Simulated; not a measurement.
## In2SbAs: equation of state with r2SCAN

The system is In2SbAs.

```
Sb In As
1.0
     2.26983    1.31049    7.40137
    -2.26983    1.31049    7.40137
     0.00000   -2.62098    7.40137
Sb In As
1 2 1
Direct
  0.62469 0.62469 0.62469
  0.49513 0.49513 0.49513
  0.00491 0.00491 0.00491
  0.12526 0.12526 0.12526
```

The cell comes from a database or a generator and needn't be the stable form of this composition.

- Program: an electronic-structure code
- Task: equation of state
- Functional: r2SCAN
- Potentials or basis: built-in PAW
- Cutoff: 500 eV
- Density cutoff: 2000 eV
- k mesh: 7 × 7 × 7
- Occupations: fermi-dirac, width 0.05 eV
- Spin: no spin polarisation

- Equilibrium volume: 31.84 Å³/atom
- Bulk modulus at fixed shape and positions: 50 GPa
- Pressure derivative of the bulk modulus: 4.8

Energy against volume, from the lowest point:
```csv
volume (Å³/atom),energy (meV/atom)
31.043,3.13
31.703,0.00
32.364,1.21
33.024,6.29
33.685,14.78
34.345,26.30
35.006,40.50
```

All runs of the series together: 52 s on 2 threads of AMD EPYC 9R45 96-Core Processor (Zen 5) (shared host).

Caveat: the cell was scaled at fixed shape and fractional positions, which overstates the stiffness of a crystal with free parameters, most of all of layers and chains; the PAW data sets were made with another functional, which shifts forces and pressure a little. Spin-orbit coupling is left out, which matters for the levels of Sb.
